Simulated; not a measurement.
# Which element?

Cell vectors (Å):

```
4.2433 0.0000 0.0000
0.0000 4.2433 0.0000
0.0000 0.0000 4.2433
```

```csv
atom,a,b,c
Tl,0.0000,0.0000,0.0000
X,0.5000,0.5000,0.5000
```

Computed with r²SCAN, all-electron LAPW, scalar-relativistic. k mesh 6×6×6, strains of ±0.008, fixed occupations.

Elastic constants of a crystal by Kohn-Sham DFT: slopes of the stress over finite engineering strains of the given cell, Voigt indices, Cartesian axes as in the cell vectors.

| index | elastic (GPa) |
| --- | --- |
| 11 | 37.1 |
| 12 | 11.7 |
| 44 | 6.6 |

Question: All X atoms are one element. Which one was computed?

Answer: I; the crystal is TlI (Pm-3m).

Keep in mind: no spin-orbit coupling on heavy atoms.

Time and hardware: the r2SCAN elastic-constant run behind this took 94 s (wall time) on one thread of Arm Neoverse V2. Shared host; development build.
